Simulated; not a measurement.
# SnPt (P6_3/mmc): further runs

Runs on SnPt. Level: r2SCAN. Tasks: relaxation of cell and atoms.

All numbers are computed with an electronic-structure code; they aren't measurements. Logs are shortened: lines on timing, memory, paths and dates and some standing lists are left out, and cuts for length are marked.

## Step 1: The crystal as given

The structure is hexagonal, space group P6_3/mmc (No. 194). Conventional cell: a = 4.101 Å, b = 4.101 Å, c = 5.441 Å, α = 90.00°, β = 90.00°, γ = 120.00°. Pt (site symmetry -3m) is surrounded by 2 Pt at 2.72 Å and 6 Sn at 2.73 Å. Sn (site symmetry -6m2) is surrounded by 6 Pt at 2.73 Å.

## Step 2: Relaxation of cell and atoms, r2SCAN

input.yaml reads:

```yaml
crystal:
  lattice:
    - [4.1014, 0.0, 0.0]
    - [-2.0507, 3.5519165911, 0.0]
    - [0.0, 0.0, 5.4405]
  atoms:
    - { symbol: Pt, position: [0.0, 0.0, 0.5] }
    - { symbol: Pt, position: [0.0, 0.0, 0.0] }
    - { symbol: Sn, position: [0.6666666667, 0.3333333333, 0.75] }
    - { symbol: Sn, position: [0.3333333333, 0.6666666667, 0.25] }
hamiltonian:
  xc: r2scan
  pseudopotentials: { kind: paw }
kpoints:
  mp_grid: { grid: [8, 8, 5] }
scf:
  occupations: { method: fermi_dirac, width: 0.05 }
output:
  forces: true
  stress: true
  eigenvalues: true
  write_density: true
  write_potential: true
  elf: true
  volumetric_format: npy
relax:
  f_tol: 0.01
  max_steps: 40
  cell: { stress_tol: 0.05 }
```

Potentials or basis: built-in PAW.

On the command line:

```console
> dft run input.yaml --threads 2 --pin off --max-ram 5632MiB --backend cpu --events-out ev --progress --plain --runs-dir out
```

Output:

```text
Warning: RAYON_NUM_THREADS=2 ignored (pool sized by the plan → 2); use --threads N
Engine: dft, aarch64-unknown-linux-gnu
Pseudopotentials: kind: paw
Pseudopotential: Pt, paw, valence charge 18, recommended cutoff 500 eV (meta_gga), Pt.paw
Pseudopotential: Sn, paw, valence charge 14, recommended cutoff 500 eV (meta_gga), Sn.paw
Functional definition: r2SCAN
  parameter k0 = 0.174
  parameter k1 = 0.065
  parameter a1 = 4.9479
  exchange = r2scan_x(k0 = k0, k1 = k1, a1 = a1)
  correlation = r2scan_c
Crystal: 4 atoms, lattice volume = 79.256 Å³
Basis set: ecut = 500 eV, 2041 PW (Γ), exchange–correlation on 120×120×160 points (64 copies of the dense FFT grid, shifted against one another)
Bands: 39, of which v1, the nominal top of the filled ones, is band 32 counted from 1 (31 counted from 0)
Symmetry: 24 space group operations
Space group: P63/mmc (ITA 194), of the structure as read, at distance tolerance 4.3e-5 Å
k-points: 30 of 320
Non-local potential: Pt, projectors of the file, l = 0: 3, l = 1: 2, l = 2: 2, l = 3: 1
Non-local potential: Sn, projectors of the file, l = 0: 2, l = 1: 2, l = 2: 2, l = 3: 2
PAW form: soft (Blöchl's): semilocal exchange-correlation on the pseudo side does not see the compensation charge
PAW frozen core: Pt, regenerated for the run's functional (the file was generated under x = pbe(κ = 0.804, μ = 0.2195149727645171), c = pbe(β = 0.06672455060314922))
PAW frozen core: Sn, regenerated for the run's functional (the file was generated under x = pbe(κ = 0.804, μ = 0.2195149727645171), c = pbe(β = 0.06672455060314922))
PAW one-centre angular grid: Pt, 590 points (default); XC on 160 Gauss nodes
PAW one-centre angular grid: Sn, 590 points (default); XC on 249 of its mesh's 2787 points in the sphere
Initial density: superposition of atomic densities (neutral atoms: chi_scale 0, normalization atom), corrected by the library's trained network
Initial wavefunctions: pseudopotential atomic-orbital guess
Functional: x = r2scan, c = r2scan; τ floored in thin density (d = 2e-4 eV/Å³)
SCF iter   1: F=—  HF=-37153.273066 eV  |F-HF|=—  |Δ(HF+E_count)|=         —  Δρ=1.07e-2  dr2=1.12e-1  dr2_τ=4.85e-2  ethr=1.77e-3  ⟨swp⟩=6.6  Hψ=4778  notcnv=0  defer=1
preconditioner: auto → LDOS  [insulator: Δε(μ)=0.178 eV  Ē_g=16.598 eV  σ=0.050 eV  W_gap=0.64  n_scr=22 (ndim 8)  ℏωp=28.9 eV  f_vac=0.011  D(μ)=0.86/eV (n_scr^D=2)  ε∞_Penn≈4.0  β→1.0]
SCF iter   2: F=—  HF=-37153.306659 eV  |F-HF|=—  |Δ(HF+E_count)|=   3.36e-2  Δρ=1.05e-2  dr2=1.10e-1  dr2_τ=2.00e-2  ethr=1.75e-4  ⟨swp⟩=2.5  Hψ=2490  notcnv=0  defer=45
SCF iter   3: F=—  HF=-37153.281842 eV  |F-HF|=—  |Δ(HF+E_count)|=   2.48e-2  Δρ=1.26e-3  dr2=1.57e-3  dr2_τ=2.36e-4  ethr=1.72e-4  ⟨swp⟩=2.0  Hψ=1657  notcnv=0  defer=45
SCF iter   4: F=—  HF=-37153.281525 eV  |F-HF|=—  |Δ(HF+E_count)|=   3.16e-4  Δρ=1.76e-4  dr2=1.74e-5  dr2_τ=8.99e-7  ethr=2.45e-6  ⟨swp⟩=2.0  Hψ=1616  notcnv=0  defer=45
SCF iter   5: F=—  HF=-37153.281524 eV  |F-HF|=—  |Δ(HF+E_count)|=   1.84e-6  Δρ=4.81e-5  dr2=1.94e-6  dr2_τ=8.92e-8  ethr=2.72e-8  ⟨swp⟩=2.0  Hψ=1809  notcnv=0  defer=45
SCF iter   6: F=-37153.281523 eV  HF=-37153.281523 eV  |F-HF|=2.10e-8  |Δ(HF+E_count)|=   5.60e-7  Δρ=8.55e-6  dr2=3.71e-8  dr2_τ=2.25e-9  ethr=1.56e-10  ⟨swp⟩=12.5  Hψ=9240  notcnv=0
SCF 1 converged in 6 iterations: F = -37153.281523 eV  dr2 = 3.71e-8
relax step   1: F+E_penalty+E_count = -37153.28152305 eV  Δ(F+E_penalty+E_count) = +0.000e0 eV  max|allowed force component| = 9.252e-18 eV/Å  Δτ_max = 0.0000 Å  P = +3.671 GPa  Ω = 79.256 Å³  (6 SCF iters, dr2 threshold 1.00e-7 eV, accepted)
Crystal: 4 atoms, lattice volume = 84.556 Å³
Basis set: ecut = 500 eV, 2199 PW (Γ), exchange–correlation on 120×120×160 points (64 copies of the dense FFT grid, shifted against one another)
Initial density: handed on by an earlier stage of this run
Initial wavefunctions: those handed on with the density
[... 32 lines left out ...]
SCF 4 converged in 4 iterations: F = -37153.302432 eV  dr2 = 5.33e-8
relax step   4: F+E_penalty+E_count = -37153.30243216 eV  Δ(F+E_penalty+E_count) = -2.070e-4 eV  max|allowed force component| = 3.701e-17 eV/Å  Δτ_max = 0.0000 Å  P = -0.004 GPa  Ω = 81.165 Å³  energy of the carried Pulay correction = -3.915e-4 eV  (4 SCF iters, dr2 threshold 2.71e-7 eV, accepted)
Basis set: ecut = 500 eV, 2053 PW (Γ), exchange–correlation on 128×128×160 points (64 copies of the dense FFT grid, shifted against one another)
Initial wavefunctions: pseudopotential atomic-orbital guess (no wavefunctions were taken with the density)
iter 1 solved again at ethr=1.31e-8 eV; its pass at ethr=3.10e-3 eV (dr2=8.36e-6 eV) is discarded
SCF iter   1: F=—  HF=-37153.302705 eV  |F-HF|=—  |Δ(HF+E_count)|=         —  Δρ=1.58e-4  dr2=5.72e-7  dr2_τ=2.25e-6  ethr=1.31e-8  ⟨swp⟩=4.0  Hψ=8557  notcnv=0
preconditioner: auto → LDOS  [insulator: Δε(μ)=0.185 eV  Ē_g=16.403 eV  σ=0.050 eV  W_gap=0.65  n_scr=22 (ndim 8)  ℏωp=28.6 eV  f_vac=0.013  D(μ)=0.86/eV (n_scr^D=2)  ε∞_Penn≈4.0  β→1.0]
SCF iter   2: F=—  HF=-37153.302856 eV  |F-HF|=—  |Δ(HF+E_count)|=   1.51e-4  Δρ=1.15e-5  dr2=1.11e-7  dr2_τ=2.55e-8  ethr=8.94e-10  ⟨swp⟩=2.0  Hψ=2126  notcnv=0
SCF iter   3: F=—  HF=-37153.302856 eV  |F-HF|=—  |Δ(HF+E_count)|=   2.79e-8  Δρ=7.66e-6  dr2=6.15e-8  dr2_τ=1.16e-8  ethr=1.73e-10  ⟨swp⟩=2.0  Hψ=2095  notcnv=0
SCF iter   4: F=—  HF=-37153.302856 eV  |F-HF|=—  |Δ(HF+E_count)|=   4.38e-9  Δρ=3.16e-6  dr2=9.64e-9  dr2_τ=1.42e-10  ethr=9.60e-11  ⟨swp⟩=1.5  Hψ=1195  notcnv=0
SCF iter   5: F=—  HF=-37153.302856 eV  |F-HF|=—  |Δ(HF+E_count)|=   1.09e-9  Δρ=6.96e-7  dr2=4.96e-10  dr2_τ=1.01e-11  ethr=1.51e-11  ⟨swp⟩=2.0  Hψ=1433  notcnv=0
SCF iter   6: F=-37153.302856 eV  HF=-37153.302856 eV  |F-HF|=0.00e0  |Δ(HF+E_count)|=  4.37e-11  Δρ=8.48e-8  dr2=7.50e-12  dr2_τ=3.74e-13  ethr=1.00e-12  ⟨swp⟩=5.0  Hψ=5899  notcnv=0
SCF 5 converged in 6 iterations: F = -37153.302856 eV  dr2 = 7.50e-12
relax step   5: F+E_penalty+E_count = -37153.30285603 eV  Δ(F+E_penalty+E_count) = -4.239e-4 eV  max|allowed force component| = 4.163e-17 eV/Å  Δτ_max = 0.0000 Å  P = -0.000 GPa  Ω = 81.165 Å³  stress off target by 1.96e-2 GPa  SCF on the basis re-selected at this cell (its energy is not comparable with the rows above)  (6 SCF iters)
basis re-selected at this cell: Δ(F+E_penalty+E_count) = -4.239e-4 eV, ΔP = +0.004 GPa vs the last step (what re-selecting the basis moved, of the pressure what is left beyond the Pulay correction that the steps carried, after the strain that the cell walked since its last selection, with what the two solves' SCF thresholds leave and, on support functions, any second-order correction that the steps lacked; it is no measure of the basis error at this ecutwfc). The dense FFT grid was sized anew with the basis: this SCF ran on 32×32×40 points, the steps before it on 30×30×40, so part of this shift can come from that change (see relax.cell in the input reference). This SCF's stress stands 1.96e-2 GPa from its target on what of the cell is left free (relax.cell.stress_tol is 5.00e-2 GPa) and its largest allowed force component is 4.16e-17 eV/Å (relax.f_tol is 1.00e-2 eV/Å): within both
SCF converged after 6 iterations
Free energy (F): -37153.302856 eV
Harris-Foulkes:  -37153.302856 eV  (|F-HF|=0.00e0)
Internal energy: -37153.295577 eV  (E = F + TS)
E sigma→0 (E₀):  -37153.299216 eV
Entropy (-TS):   -0.007279 eV (-1.820 meV/atom)
Fermi energy:    15.898297 eV
--- Per-component energies (eV) ---
  E_band       = -610.251865
  E_kinetic    = 1654.343499
  E_local      = -5542.909412  (includes V_loc(G=0)·N_el)
  E_nonlocal   = 338.659234
  E_hartree    = 2552.377901
  E_xc         = -1250.345181
  E_vxc        = -886.812408  (∫ρ·V_xc dr)
  E_paw        = -27285.905111  (= ΣΔE_a)
  E_vpaw       = -1335.467560  (= ΣTr[D̂ρ^β])
  E_aug_tail   = 0.000301  (compensation charges beyond the density's cutoff)
  E_vtau       = 57.178475  (kinetic-family band-sum trace: ∫τ·v_τ [+ j·A + Jᵃ·Aᵃ] dr)
  E_ewald      = -7620.524459
  E_core_change = 1.007651  (= ΣΔE_core)
  E_smearing   = -0.007279  (= −TS)
  E_closure    = -0.000000  (closes the sum)
  Σ components = -37153.302856   (vs F -37153.302856, Δ=0.00e0)
--- Forces (eV/Å), atoms counted from 1 ---
  atom   1  Pt     0.00000000     0.00000000     0.00000000
  atom   2  Pt     0.00000000    -0.00000000    -0.00000000
  atom   3  Sn    -0.00000000    -0.00000000    -0.00000000
  atom   4  Sn     0.00000000     0.00000000     0.00000000
  max |Σ_I F_I| component: 2.31e-18 eV/Å
--- Stress (GPa, compression-positive) ---
        0.009222      -0.000000       0.000000
        0.000000       0.009222       0.000000
        0.000000       0.000000      -0.019591
  P = ⅓ Tr σ = -0.0004 GPa (-0.004 kbar)
--- Band table (eV; the first three rows and the last of 30) ---
  k-point 0: bands = ["-84.8870", "-84.8713", "-38.7622", "-38.4991", "-38.4991", "-38.4681", "-38.4681", "-38.4470", "-6.4811", "-6.4811", "-6.4249", "-6.4249", "-6.4244", "-6.4084", "-6.4074", "-6.4074", "-6.3853", "-6.3853", "4.1669", "9.3399", "9.4913", "10.0641", "10.3193", "10.3193", "11.5151", "11.5151", "12.4711", "12.4711", "13.8083", "13.8083", "17.1407", "17.6721", "17.6721", "20.0243", "20.9273", "21.3518", "21.3518", "21.9590", "22.9025"]
  k-point 1: bands = ["-84.8855", "-84.8728", "-38.7325", "-38.4962", "-38.4962", "-38.4776", "-38.4710", "-38.4710", "-6.4742", "-6.4742", "-6.4273", "-6.4273", "-6.4226", "-6.4096", "-6.4070", "-6.4070", "-6.3905", "-6.3905", "4.4096", "7.7054", "10.3577", "10.4966", "10.4966", "11.0806", "11.6505", "11.6505", "12.2505", "12.2505", "13.3814", "13.3814", "16.5697", "18.2693", "18.2693", "19.7277", "20.6129", "21.1892", "21.1892", "22.5246", "22.9737"]
  k-point 2: bands = ["-84.8816", "-84.8767", "-38.6545", "-38.5571", "-38.4884", "-38.4884", "-38.4788", "-38.4788", "-6.4566", "-6.4566", "-6.4376", "-6.4376", "-6.4181", "-6.4131", "-6.4052", "-6.4052", "-6.4000", "-6.4000", "5.1171", "6.2383", "10.9925", "10.9925", "11.1269", "11.6702", "11.6702", "11.7850", "12.0393", "12.0393", "12.6429", "12.6429", "16.4457", "17.8778", "19.4751", "19.4751", "20.5808", "20.5808", "21.8448", "23.0409", "23.1963"]
  k-point 29: bands = ["-84.8815", "-84.8767", "-38.6541", "-38.5570", "-38.4905", "-38.4899", "-38.4808", "-38.4802", "-6.4606", "-6.4514", "-6.4513", "-6.4220", "-6.4133", "-6.4047", "-6.3981", "-6.3971", "-6.3823", "-6.3820", "7.5244", "7.5717", "9.7985", "10.4417", "10.6844", "11.2589", "11.6839", "11.8986", "12.1457", "12.5019", "12.5579", "12.7758", "13.8666", "14.2891", "14.8303", "15.6064", "21.3190", "21.7290", "23.0747", "23.4130", "24.4445"]
--- Relaxed structure (4 steps of the walk, 3 accepted, 1 SCFs on fresh bases) ---
  F+E_penalty+E_count = -37153.30285603 eV   max|allowed force component| = 4.163e-17 eV/Å   (the final SCF, on the basis selected at the relaxed cell)
  cell:  # Å, volume = 81.1651 Å³
    - [4.137431924663785, 0.0, -4.903770215457532e-34]
    - [-2.0687159623318925, 3.583121153187581, 9.930596603885916e-19]
    - [-6.504842701791391e-34, 1.5210776896889407e-18, 5.47490761332105]
  atoms:
    - { symbol: Pt, position: [4.81482486096809e-35, 9.62964972193618e-35, 0.5] }
    - { symbol: Pt, position: [5.432564233085249e-35, 1.08162140217028e-34, 1.3828074341076185e-37] }
    - { symbol: Sn, position: [0.6666666666666667, 0.3333333333333333, 0.75] }
    - { symbol: Sn, position: [0.3333333333333333, 0.6666666666666666, 0.25] }
```

Wall time 34 s (2 threads of Arm Neoverse V2, shared host); peak memory 0.6 GiB.

What came out:

```
Free energy                            : -37153.3029 eV
Relaxed volume                         : 20.29 Å³/atom
Relaxed cell                           : a = 4.137 Å, b = 4.137 Å, c = 5.475 Å, α = 90.00°, β = 90.00°, γ = 120.00°
Space group after relaxing (to 0.05 Å) : P6_3/mmc (No. 194)
Energy gained by relaxing              : 5.3 meV/atom
Ionic steps                            : 4
Pressure after relaxing                : 0.0 GPa
Band gap on the k mesh                 : none (metal or under the smearing width)
```

The path:
| step | energy change (eV) | largest force (eV/Å) | volume (Å³) |
| --- | --- | --- | --- |
| 1 | 0.0000 | 0.0000 | 79.26 |
| 2 | -0.0207 | 0.0000 | 81.34 |
| 3 | -0.0209 | 0.0000 | 81.17 |
| 4 | -0.0213 | 0.0000 | 81.17 |

Final structure:
```cif
data_structure
_symmetry_space_group_name_H-M 'P 1'
_symmetry_Int_Tables_number 1
_cell_length_a 4.1374
_cell_length_b 4.1374
_cell_length_c 5.4749
_cell_angle_alpha 90.000
_cell_angle_beta 90.000
_cell_angle_gamma 120.000
_cell_volume 81.17
loop_
_atom_site_label
_atom_site_type_symbol
_atom_site_fract_x
_atom_site_fract_y
_atom_site_fract_z
_atom_site_occupancy
Pt1 Pt 0.00000 0.00000 0.50000 1
Pt2 Pt 0.00000 0.00000 0.00000 1
Sn1 Sn 0.66667 0.33333 0.75000 1
Sn2 Sn 0.33333 0.66667 0.25000 1
```

Levels at points of the mesh, in eV from the Fermi level:
```
            k point  band 29  band 30  band 31  band 32  band 33  band 34  band 35  band 36
 (0.00, 0.00, 0.00)    -2.09    -2.09     1.24     1.77     1.77     4.13     5.03     5.45
(0.00, -0.50, 0.00)    -2.25    -2.07    -2.01    -1.86    -1.54     1.11     2.73     5.46
```

Caveat: the plane-wave basis is chosen anew once the cell has moved, so the energies of steps on either side of that aren't comparable; the PAW data sets come from PBE, with cores solved anew for the run's functional, which leaves a small shift of forces and pressure.

## Step 3: Relaxation of cell and atoms, r2SCAN, target pressure 2 GPa, at which the enthalpy is minimised

input.yaml: that of step 2 with these lines changed.

```diff
@@ -28,2 +28,2 @@
   max_steps: 40
-  cell: { stress_tol: 0.05 }
+  cell: { stress_tol: 0.05, p_target: 2.0 }
```

Potentials or basis: built-in PAW.

On the command line:

```console
> dft run input.yaml --threads 2 --pin off --max-ram 5632MiB --backend cpu --events-out ev --progress --plain --runs-dir out
```

Run time: 34 s. Hardware: 2 threads of Arm Neoverse V2, shared host; peak memory 0.6 GiB.

The run converged. Its results:

```
Free energy                                            : -37153.2962 eV
Relaxed volume                                         : 20.02 Å³/atom
Relaxed cell                                           : a = 4.117 Å, b = 4.117 Å, c = 5.456 Å, α = 90.00°, β = 90.00°, γ = 120.00°
Space group after relaxing (to 0.05 Å)                 : P6_3/mmc (No. 194)
Energy change on relaxing (the enthalpy is what falls) : -3.7 meV/atom
Ionic steps                                            : 4
Pressure after relaxing                                : 2.0 GPa
Band gap on the k mesh                                 : none (metal or under the smearing width)
```

Step by step:
```
step  energy change (eV)  largest force (eV/Å)  volume (Å³)
   1              0.0000                0.0000        79.26
   2             -0.0149                0.0000        80.12
   3             -0.0145                0.0000        80.09
   4             -0.0147                0.0000        80.09
```

Final structure:
```
Pt Sn
1.0
     4.11704    0.00000    0.00000
    -2.05852    3.56546    0.00000
     0.00000    0.00000    5.45602
Pt Sn
2 2
Direct
  0.00000 0.00000 0.50000
  0.00000 0.00000 0.00000
  0.66667 0.33333 0.75000
  0.33333 0.66667 0.25000
```

Levels at points of the mesh, in eV from the Fermi level:
| k point | band 29 | band 30 | band 31 | band 32 | band 33 | band 34 | band 35 | band 36 |
| --- | --- | --- | --- | --- | --- | --- | --- | --- |
| (0.00, 0.00, 0.00) | -2.13 | -2.13 | 1.26 | 1.79 | 1.79 | 4.15 | 5.08 | 5.54 |
| (0.00, -0.50, 0.00) | -2.29 | -2.11 | -2.06 | -1.91 | -1.57 | 1.18 | 2.77 | 5.50 |

Caveat: the plane-wave basis is chosen anew once the cell has moved, so the energies of steps on either side of that aren't comparable; the PAW data sets come from PBE, with cores solved anew for the run's functional, which leaves a small shift of forces and pressure.

## Step 4: Relaxation of cell and atoms, r2SCAN, target pressure 5 GPa, at which the enthalpy is minimised

input.yaml: that of step 3 with these lines changed.

```diff
@@ -21,6 +21,2 @@
   eigenvalues: true
-  write_density: true
-  write_potential: true
-  elf: true
-  volumetric_format: npy
 relax:
@@ -28,2 +24,2 @@
   max_steps: 40
-  cell: { stress_tol: 0.05, p_target: 2.0 }
+  cell: { stress_tol: 0.05, p_target: 5.0 }
```

On the command line:

```console
> dft run input.yaml --threads 2 --pin off --max-ram 5632MiB --backend cpu --events-out ev --progress --plain --runs-dir out
```

It took 30 s on 2 threads of Arm Neoverse V2, shared host; peak memory 0.58 GiB.

It converged, with:

```
Free energy                                            : -37153.2645 eV
Relaxed volume                                         : 19.66 Å³/atom
Relaxed cell                                           : a = 4.089 Å, b = 4.089 Å, c = 5.430 Å, α = 90.00°, β = 90.00°, γ = 120.00°
Space group after relaxing (to 0.05 Å)                 : P6_3/mmc (No. 194)
Energy change on relaxing (the enthalpy is what falls) : +4.2 meV/atom
Ionic steps                                            : 4
Pressure after relaxing                                : 5.0 GPa
Band gap on the k mesh                                 : none (metal or under the smearing width)
```

The path:
```csv
step,energy change (eV),largest force (eV/Å),volume (Å³)
1,0.0000,0.0000,79.26
2,0.0163,0.0000,78.65
3,0.0169,0.0000,78.63
4,0.0170,0.0000,78.63
```

Final structure:
```
Pt Sn
1.0
     4.08893    0.00000    0.00000
    -2.04447    3.54112    0.00000
     0.00000    0.00000    5.43024
Pt Sn
2 2
Cartesian
  0.0000 0.0000 2.7151
  0.0000 0.0000 0.0000
  2.0445 1.1804 4.0727
  0.0000 2.3607 1.3576
```

Levels at points of the mesh, in eV from the Fermi level:
| k point | band 30 | band 31 | band 32 | band 33 | band 34 | band 35 |
| --- | --- | --- | --- | --- | --- | --- |
| (0.00, 0.00, 0.00) | -2.19 | 1.28 | 1.82 | 1.82 | 4.18 | 5.14 |
| (0.00, -0.50, 0.00) | -2.16 | -2.13 | -1.99 | -1.62 | 1.29 | 2.82 |

Caveat: the plane-wave basis is chosen anew once the cell has moved, so the energies of steps on either side of that aren't comparable; the PAW data sets come from PBE, with cores solved anew for the run's functional, which leaves a small shift of forces and pressure. The run has no spin-orbit coupling, so splittings on Pt are missing.

## Step 5: Summary

| cell | target pressure (GPa) | gap on the mesh (eV) | pressure (GPa) |
| --- | --- | --- | --- |
| relaxed | 0 | none | 0.0 |
| relaxed to 2 GPa | 2 | none | 2.0 |
| relaxed to 5 GPa | 5 | none | 5.0 |

Alike in all rows: task relaxation of cell and atoms; level r2SCAN; potentials or basis built-in PAW; no spin polarisation; k mesh 8 × 8 × 5; cutoff (eV) 500; smearing fermi-dirac 0.05 eV.

Caveats: the plane-wave basis is chosen anew once the cell has moved, so the energies of steps on either side of that aren't comparable; the PAW data sets come from PBE, with cores solved anew for the run's functional, which leaves a small shift of forces and pressure.

Absolute energies hang on the potentials; compare differences alone.
